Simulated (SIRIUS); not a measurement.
# PtS (P4_2/mmc) in SIRIUS: reference runs, part 4 of 4

SIRIUS 7.12.0.

## (7) Equation of state, PBEsol, 19.42 Å³/atom (volume scaled by 1.04)

sirius.json

```json
{
  "control": {
    "processing_unit": "cpu",
    "std_evp_solver_name": "lapack",
    "gen_evp_solver_name": "lapack",
    "verbosity": 2,
    "print_forces": false,
    "ortho_rf": true,
    "use_second_variation": true,
    "rmt_max": 3.0,
    "num_bands_to_print": 24,
    "save_wf": true
  },
  "parameters": {
    "electronic_structure_method": "full_potential_lapwlo",
    "xc_functionals": ["XC_GGA_X_PBE_SOL", "XC_GGA_C_PBE_SOL"],
    "core_relativity": "dirac",
    "valence_relativity": "iora",
    "num_fv_states": 59,
    "smearing": "fermi_dirac",
    "smearing_width": 0.0018374661,
    "pw_cutoff": 21,
    "gk_cutoff": 4.07,
    "lmax_apw": 11,
    "lmax_rho": 8,
    "lmax_pot": 8,
    "num_mag_dims": 0,
    "auto_rmt": 0,
    "ngridk": [8, 8, 5],
    "shiftk": [0, 0, 0],
    "num_dft_iter": 80,
    "energy_tol": 1e-07,
    "density_tol": 1e-05,
    "use_symmetry": true
  },
  "settings": {"tol_ne": 1e-10},
  "iterative_solver": {"type": "exact"},
  "mixer": {"type": "anderson", "beta": 0.5, "max_history": 8},
  "unit_cell": {
    "lattice_vectors": [[6.6904747409, 0.0, 0.0], [0.0, 6.6904747409, 0.0], [0.0, 0.0, 11.7102183229]],
    "atom_types": ["Pt", "S"],
    "atom_files": {"Pt": "Pt.json", "S": "S.json"},
    "atoms": {"Pt": [[0.0, 0.5, 0.0], [0.5, 0.0, 0.5]], "S": [[0.0, 0.0, 0.25], [0.0, 0.0, 0.75]]}
  }
}
```

Pt.json

```json
{
  "name": "platinum",
  "symbol": "Pt",
  "number": 78,
  "mass": 195.084,
  "rmin": 1e-06,
  "rmt": 2.26,
  "nrmt": 800,
  "rinf": 13.69,
  "core": "1s2s2p3s3p3d4s4p4d",
  "valence": [
    {"basis": [{"enu": 0.04, "dme": 0, "n": 0, "auto": 0}, {"enu": 0.04, "dme": 1, "n": 0, "auto": 0}]},
    {"l": 0, "n": 1, "basis": [{"enu": 0.14, "dme": 0, "n": 0, "auto": 0}]},
    {"l": 1, "n": 2, "basis": [{"enu": 0.14, "dme": 0, "n": 0, "auto": 0}]},
    {"l": 2, "n": 3, "basis": [{"enu": 0.14, "dme": 0, "n": 0, "auto": 0}]},
    {"l": 3, "n": 4, "basis": [{"enu": 0.14, "dme": 0, "n": 0, "auto": 0}]},
    {"l": 4, "n": 5, "basis": [{"enu": 0.14, "dme": 0, "n": 0, "auto": 0}]}
  ],
  "lo": [
    {"l": 0, "basis": [{"enu": 0.14, "dme": 0, "n": 0, "auto": 0}, {"enu": 0.14, "dme": 1, "n": 0, "auto": 0}]},
    {
      "l": 0,
      "basis": [{"enu": -3.3787, "dme": 0, "n": 5, "auto": 1}, {"enu": -3.3787, "dme": 1, "n": 5, "auto": 1}]
    },
    {
      "l": 0,
      "basis": [{"enu": -3.3787, "dme": 1, "n": 5, "auto": 1}, {"enu": 0.14, "dme": 0, "n": 0, "auto": 0}]
    },
    {"l": 0, "basis": [{"enu": 0.14, "dme": 0, "n": 0, "auto": 0}, {"enu": 3.2726, "dme": 0, "n": 0, "auto": 0}]},
    {"l": 1, "basis": [{"enu": 0.14, "dme": 0, "n": 0, "auto": 0}, {"enu": 0.14, "dme": 1, "n": 0, "auto": 0}]},
    {
      "l": 1,
      "basis": [{"enu": -1.7042, "dme": 0, "n": 5, "auto": 1}, {"enu": -1.7042, "dme": 1, "n": 5, "auto": 1}]
    },
    {
      "l": 1,
      "basis": [{"enu": -1.7042, "dme": 1, "n": 5, "auto": 1}, {"enu": 0.14, "dme": 0, "n": 0, "auto": 0}]
    },
    {"l": 1, "basis": [{"enu": 0.14, "dme": 0, "n": 0, "auto": 0}, {"enu": 3.7425, "dme": 0, "n": 0, "auto": 0}]},
    {"l": 2, "basis": [{"enu": 0.14, "dme": 0, "n": 0, "auto": 0}, {"enu": 0.14, "dme": 1, "n": 0, "auto": 0}]},
    {"l": 2, "basis": [{"enu": 0.14, "dme": 1, "n": 0, "auto": 0}, {"enu": 0.14, "dme": 2, "n": 0, "auto": 0}]},
    {"l": 2, "basis": [{"enu": 0.14, "dme": 0, "n": 0, "auto": 0}, {"enu": 3.1943, "dme": 0, "n": 0, "auto": 0}]},
    {"l": 3, "basis": [{"enu": 0.14, "dme": 0, "n": 0, "auto": 0}, {"enu": 0.14, "dme": 1, "n": 0, "auto": 0}]},
    {
      "l": 3,
      "basis": [{"enu": -2.2456, "dme": 0, "n": 4, "auto": 1}, {"enu": -2.2456, "dme": 1, "n": 4, "auto": 1}]
    },
    {
      "l": 3,
      "basis": [{"enu": -2.2456, "dme": 1, "n": 4, "auto": 1}, {"enu": 0.14, "dme": 0, "n": 0, "auto": 0}]
    },
    {"l": 3, "basis": [{"enu": 0.14, "dme": 0, "n": 0, "auto": 0}, {"enu": 4.6823, "dme": 0, "n": 0, "auto": 0}]},
    {"l": 4, "basis": [{"enu": 0.14, "dme": 0, "n": 0, "auto": 0}, {"enu": 0.14, "dme": 1, "n": 0, "auto": 0}]},
    {"l": 4, "basis": [{"enu": 0.14, "dme": 0, "n": 0, "auto": 0}, {"enu": 3.8991, "dme": 0, "n": 0, "auto": 0}]}
  ],
  "free_atom": [... radial grid and density of the free atom, the start of the SCF ...]
}
```

S.json

```json
{
  "name": "sulphur",
  "symbol": "S",
  "number": 16,
  "mass": 32.065,
  "rmin": 1e-06,
  "rmt": 1.96,
  "nrmt": 800,
  "rinf": 13.52,
  "core": "1s",
  "valence": [
    {"basis": [{"enu": 0.04, "dme": 0, "n": 0, "auto": 0}, {"enu": 0.04, "dme": 1, "n": 0, "auto": 0}]},
    {"l": 0, "n": 1, "basis": [{"enu": 0.0034, "dme": 0, "n": 0, "auto": 0}]},
    {"l": 1, "n": 2, "basis": [{"enu": 0.14, "dme": 0, "n": 0, "auto": 0}]},
    {"l": 2, "n": 3, "basis": [{"enu": 0.14, "dme": 0, "n": 0, "auto": 0}]},
    {"l": 3, "n": 4, "basis": [{"enu": 0.14, "dme": 0, "n": 0, "auto": 0}]}
  ],
  "lo": [
    {
      "l": 0,
      "basis": [{"enu": 0.0034, "dme": 0, "n": 0, "auto": 0}, {"enu": 0.0034, "dme": 1, "n": 0, "auto": 0}]
    },
    {
      "l": 0,
      "basis": [{"enu": 0.0034, "dme": 1, "n": 0, "auto": 0}, {"enu": 0.0034, "dme": 2, "n": 0, "auto": 0}]
    },
    {
      "l": 0,
      "basis": [{"enu": -7.3363, "dme": 0, "n": 2, "auto": 1}, {"enu": -7.3363, "dme": 1, "n": 2, "auto": 1}]
    },
    {
      "l": 0,
      "basis": [{"enu": 0.0034, "dme": 0, "n": 0, "auto": 0}, {"enu": 3.1271, "dme": 0, "n": 0, "auto": 0}]
    },
    {"l": 1, "basis": [{"enu": 0.14, "dme": 0, "n": 0, "auto": 0}, {"enu": 0.14, "dme": 1, "n": 0, "auto": 0}]},
    {
      "l": 1,
      "basis": [{"enu": -5.3482, "dme": 0, "n": 2, "auto": 1}, {"enu": -5.3482, "dme": 1, "n": 2, "auto": 1}]
    },
    {
      "l": 1,
      "basis": [{"enu": -5.3482, "dme": 1, "n": 2, "auto": 1}, {"enu": 0.14, "dme": 0, "n": 0, "auto": 0}]
    },
    {"l": 1, "basis": [{"enu": 0.14, "dme": 0, "n": 0, "auto": 0}, {"enu": 4.9297, "dme": 0, "n": 0, "auto": 0}]},
    {"l": 2, "basis": [{"enu": 0.14, "dme": 0, "n": 0, "auto": 0}, {"enu": 0.14, "dme": 1, "n": 0, "auto": 0}]},
    {"l": 2, "basis": [{"enu": 0.14, "dme": 1, "n": 0, "auto": 0}, {"enu": 0.14, "dme": 2, "n": 0, "auto": 0}]},
    {"l": 2, "basis": [{"enu": 0.14, "dme": 0, "n": 0, "auto": 0}, {"enu": 4.2008, "dme": 0, "n": 0, "auto": 0}]},
    {"l": 3, "basis": [{"enu": 0.14, "dme": 0, "n": 0, "auto": 0}, {"enu": 0.14, "dme": 1, "n": 0, "auto": 0}]}
  ],
  "free_atom": [... radial grid and density of the free atom, the start of the SCF ...]
}
```

sirius_start.json

```json
{
  "control": {
    "processing_unit": "cpu",
    "std_evp_solver_name": "lapack",
    "gen_evp_solver_name": "lapack",
    "verbosity": 1,
    "print_forces": false,
    "ortho_rf": true,
    "use_second_variation": true,
    "rmt_max": 3.0,
    "num_bands_to_print": 24,
    "save_wf": false
  },
  "parameters": {
    "electronic_structure_method": "full_potential_lapwlo",
    "xc_functionals": ["XC_LDA_X", "XC_LDA_C_PW"],
    "core_relativity": "dirac",
    "valence_relativity": "iora",
    "num_fv_states": 59,
    "smearing": "fermi_dirac",
    "smearing_width": 0.0055123983,
    "pw_cutoff": 21,
    "gk_cutoff": 3.26,
    "lmax_apw": 11,
    "lmax_rho": 8,
    "lmax_pot": 8,
    "num_mag_dims": 0,
    "auto_rmt": 0,
    "ngridk": [3, 3, 2],
    "shiftk": [0, 0, 0],
    "num_dft_iter": 30,
    "energy_tol": 0.01,
    "density_tol": 0.05,
    "use_symmetry": true
  },
  "settings": {"tol_ne": 1e-10},
  "iterative_solver": {"type": "exact"},
  "mixer": {"type": "anderson", "beta": 0.5, "max_history": 8},
  "unit_cell": {
    "lattice_vectors": [[6.6904747409, 0.0, 0.0], [0.0, 6.6904747409, 0.0], [0.0, 0.0, 11.7102183229]],
    "atom_types": ["Pt", "S"],
    "atom_files": {"Pt": "Pt.json", "S": "S.json"},
    "atoms": {"Pt": [[0.0, 0.5, 0.0], [0.5, 0.0, 0.5]], "S": [[0.0, 0.0, 0.25], [0.0, 0.0, 0.75]]}
  }
}
```

The run is started by

```sh
$ OMP_NUM_THREADS=2 sirius.scf --input=sirius_start.json --output=start.json
$ OMP_NUM_THREADS=2 sirius.scf --input=sirius.json --output=output.json --task=1
```

Wall time 4.8 min (2 threads of Arm Neoverse V2, shared host); peak memory 1.1 GiB.

It converged, with:

```
Free energy                                       : -1025334.4111 eV
Band gap on the k mesh                            : 0.27 eV, direct
All electrons inside the program's atomic spheres : Pt 75.64; S 13.77 (radii Pt 2.26, S 1.96 bohr)
```

Caveat: spin-orbit coupling is left out, which moves the levels of the heavy elements; an odd mesh through Γ misses points on the zone boundary, where band edges often lie.

## (8) Equation of state, PBEsol, 19.79 Å³/atom (volume scaled by 1.06)

sirius.json: that of step 7 with these lines changed.

```diff
@@ -39,3 +39,3 @@
   "unit_cell": {
-    "lattice_vectors": [[6.6904747409, 0.0, 0.0], [0.0, 6.6904747409, 0.0], [0.0, 0.0, 11.7102183229]],
+    "lattice_vectors": [[6.7330903788, 0.0, 0.0], [0.0, 6.7330903788, 0.0], [0.0, 0.0, 11.7848077117]],
     "atom_types": ["Pt", "S"],
```

Pt.json

```json
{
  "name": "platinum",
  "symbol": "Pt",
  "number": 78,
  "mass": 195.084,
  "rmin": 1e-06,
  "rmt": 2.26,
  "nrmt": 800,
  "rinf": 13.69,
  "core": "1s2s2p3s3p3d4s4p4d",
  "valence": [
    {"basis": [{"enu": 0.03, "dme": 0, "n": 0, "auto": 0}, {"enu": 0.03, "dme": 1, "n": 0, "auto": 0}]},
    {"l": 0, "n": 1, "basis": [{"enu": 0.13, "dme": 0, "n": 0, "auto": 0}]},
    {"l": 1, "n": 2, "basis": [{"enu": 0.13, "dme": 0, "n": 0, "auto": 0}]},
    {"l": 2, "n": 3, "basis": [{"enu": 0.13, "dme": 0, "n": 0, "auto": 0}]},
    {"l": 3, "n": 4, "basis": [{"enu": 0.13, "dme": 0, "n": 0, "auto": 0}]},
    {"l": 4, "n": 5, "basis": [{"enu": 0.13, "dme": 0, "n": 0, "auto": 0}]}
  ],
  "lo": [
    {"l": 0, "basis": [{"enu": 0.13, "dme": 0, "n": 0, "auto": 0}, {"enu": 0.13, "dme": 1, "n": 0, "auto": 0}]},
    {
      "l": 0,
      "basis": [{"enu": -3.3887, "dme": 0, "n": 5, "auto": 1}, {"enu": -3.3887, "dme": 1, "n": 5, "auto": 1}]
    },
    {
      "l": 0,
      "basis": [{"enu": -3.3887, "dme": 1, "n": 5, "auto": 1}, {"enu": 0.13, "dme": 0, "n": 0, "auto": 0}]
    },
    {"l": 0, "basis": [{"enu": 0.13, "dme": 0, "n": 0, "auto": 0}, {"enu": 3.2626, "dme": 0, "n": 0, "auto": 0}]},
    {"l": 1, "basis": [{"enu": 0.13, "dme": 0, "n": 0, "auto": 0}, {"enu": 0.13, "dme": 1, "n": 0, "auto": 0}]},
    {
      "l": 1,
      "basis": [{"enu": -1.7142, "dme": 0, "n": 5, "auto": 1}, {"enu": -1.7142, "dme": 1, "n": 5, "auto": 1}]
    },
    {
      "l": 1,
      "basis": [{"enu": -1.7142, "dme": 1, "n": 5, "auto": 1}, {"enu": 0.13, "dme": 0, "n": 0, "auto": 0}]
    },
    {"l": 1, "basis": [{"enu": 0.13, "dme": 0, "n": 0, "auto": 0}, {"enu": 3.7325, "dme": 0, "n": 0, "auto": 0}]},
    {"l": 2, "basis": [{"enu": 0.13, "dme": 0, "n": 0, "auto": 0}, {"enu": 0.13, "dme": 1, "n": 0, "auto": 0}]},
    {"l": 2, "basis": [{"enu": 0.13, "dme": 1, "n": 0, "auto": 0}, {"enu": 0.13, "dme": 2, "n": 0, "auto": 0}]},
    {"l": 2, "basis": [{"enu": 0.13, "dme": 0, "n": 0, "auto": 0}, {"enu": 3.1843, "dme": 0, "n": 0, "auto": 0}]},
    {"l": 3, "basis": [{"enu": 0.13, "dme": 0, "n": 0, "auto": 0}, {"enu": 0.13, "dme": 1, "n": 0, "auto": 0}]},
    {
      "l": 3,
      "basis": [{"enu": -2.2556, "dme": 0, "n": 4, "auto": 1}, {"enu": -2.2556, "dme": 1, "n": 4, "auto": 1}]
    },
    {
      "l": 3,
      "basis": [{"enu": -2.2556, "dme": 1, "n": 4, "auto": 1}, {"enu": 0.13, "dme": 0, "n": 0, "auto": 0}]
    },
    {"l": 3, "basis": [{"enu": 0.13, "dme": 0, "n": 0, "auto": 0}, {"enu": 4.6723, "dme": 0, "n": 0, "auto": 0}]},
    {"l": 4, "basis": [{"enu": 0.13, "dme": 0, "n": 0, "auto": 0}, {"enu": 0.13, "dme": 1, "n": 0, "auto": 0}]},
    {"l": 4, "basis": [{"enu": 0.13, "dme": 0, "n": 0, "auto": 0}, {"enu": 3.8891, "dme": 0, "n": 0, "auto": 0}]}
  ],
  "free_atom": [... radial grid and density of the free atom, the start of the SCF ...]
}
```

S.json

```json
{
  "name": "sulphur",
  "symbol": "S",
  "number": 16,
  "mass": 32.065,
  "rmin": 1e-06,
  "rmt": 1.96,
  "nrmt": 800,
  "rinf": 13.52,
  "core": "1s",
  "valence": [
    {"basis": [{"enu": 0.03, "dme": 0, "n": 0, "auto": 0}, {"enu": 0.03, "dme": 1, "n": 0, "auto": 0}]},
    {"l": 0, "n": 1, "basis": [{"enu": -0.0066, "dme": 0, "n": 0, "auto": 0}]},
    {"l": 1, "n": 2, "basis": [{"enu": 0.13, "dme": 0, "n": 0, "auto": 0}]},
    {"l": 2, "n": 3, "basis": [{"enu": 0.13, "dme": 0, "n": 0, "auto": 0}]},
    {"l": 3, "n": 4, "basis": [{"enu": 0.13, "dme": 0, "n": 0, "auto": 0}]}
  ],
  "lo": [
    {
      "l": 0,
      "basis": [{"enu": -0.0066, "dme": 0, "n": 0, "auto": 0}, {"enu": -0.0066, "dme": 1, "n": 0, "auto": 0}]
    },
    {
      "l": 0,
      "basis": [{"enu": -0.0066, "dme": 1, "n": 0, "auto": 0}, {"enu": -0.0066, "dme": 2, "n": 0, "auto": 0}]
    },
    {
      "l": 0,
      "basis": [{"enu": -7.3463, "dme": 0, "n": 2, "auto": 1}, {"enu": -7.3463, "dme": 1, "n": 2, "auto": 1}]
    },
    {
      "l": 0,
      "basis": [{"enu": -0.0066, "dme": 0, "n": 0, "auto": 0}, {"enu": 3.1171, "dme": 0, "n": 0, "auto": 0}]
    },
    {"l": 1, "basis": [{"enu": 0.13, "dme": 0, "n": 0, "auto": 0}, {"enu": 0.13, "dme": 1, "n": 0, "auto": 0}]},
    {
      "l": 1,
      "basis": [{"enu": -5.3582, "dme": 0, "n": 2, "auto": 1}, {"enu": -5.3582, "dme": 1, "n": 2, "auto": 1}]
    },
    {
      "l": 1,
      "basis": [{"enu": -5.3582, "dme": 1, "n": 2, "auto": 1}, {"enu": 0.13, "dme": 0, "n": 0, "auto": 0}]
    },
    {"l": 1, "basis": [{"enu": 0.13, "dme": 0, "n": 0, "auto": 0}, {"enu": 4.9197, "dme": 0, "n": 0, "auto": 0}]},
    {"l": 2, "basis": [{"enu": 0.13, "dme": 0, "n": 0, "auto": 0}, {"enu": 0.13, "dme": 1, "n": 0, "auto": 0}]},
    {"l": 2, "basis": [{"enu": 0.13, "dme": 1, "n": 0, "auto": 0}, {"enu": 0.13, "dme": 2, "n": 0, "auto": 0}]},
    {"l": 2, "basis": [{"enu": 0.13, "dme": 0, "n": 0, "auto": 0}, {"enu": 4.1908, "dme": 0, "n": 0, "auto": 0}]},
    {"l": 3, "basis": [{"enu": 0.13, "dme": 0, "n": 0, "auto": 0}, {"enu": 0.13, "dme": 1, "n": 0, "auto": 0}]}
  ],
  "free_atom": [... radial grid and density of the free atom, the start of the SCF ...]
}
```

sirius_start.json: that of step 7 with these lines changed.

```diff
@@ -39,3 +39,3 @@
   "unit_cell": {
-    "lattice_vectors": [[6.6904747409, 0.0, 0.0], [0.0, 6.6904747409, 0.0], [0.0, 0.0, 11.7102183229]],
+    "lattice_vectors": [[6.7330903788, 0.0, 0.0], [0.0, 6.7330903788, 0.0], [0.0, 0.0, 11.7848077117]],
     "atom_types": ["Pt", "S"],
```

The run is started by

```sh
$ OMP_NUM_THREADS=2 sirius.scf --input=sirius_start.json --output=start.json
$ OMP_NUM_THREADS=2 sirius.scf --input=sirius.json --output=output.json --task=1
```

Wall time 5 min (2 threads of Arm Neoverse V2, shared host); peak memory 1.1 GiB.

It converged, with:

| Item | Value |
| --- | --- |
| Free energy | -1025334.3257 eV |
| Band gap on the k mesh | 0.19 eV, direct |
| All electrons inside the program's atomic spheres | Pt 75.63; S 13.75 (radii Pt 2.26, S 1.96 bohr) |

Caveat: spin-orbit coupling is left out, which moves the levels of the heavy elements; an odd mesh through Γ misses points on the zone boundary, where band edges often lie.

## (9) Equation of state, PBEsol

Potentials or basis: all-electron FP-LAPW, apw+lo standard.

This step only gathers the single runs of the series.

What came out:

```yaml
Equilibrium_volume: 18.31 Å³/atom
Bulk_modulus_at_fixed_shape_and_positions: 159 GPa
Pressure_derivative_of_the_bulk_modulus: 5.0
```

Energy against volume, from the lowest point:
| volume (Å³/atom) | energy (meV/atom) |
| --- | --- |
| 17.552 | 16.95 |
| 17.925 | 4.24 |
| 18.298 | 0.00 |
| 18.672 | 3.45 |
| 19.045 | 13.67 |
| 19.419 | 29.79 |
| 19.792 | 51.16 |

Caveat: the cell was scaled at fixed shape and fractional positions, which overstates the stiffness of a crystal with free parameters, most of all of layers and chains. The run has no spin-orbit coupling, so splittings on Pt are missing.
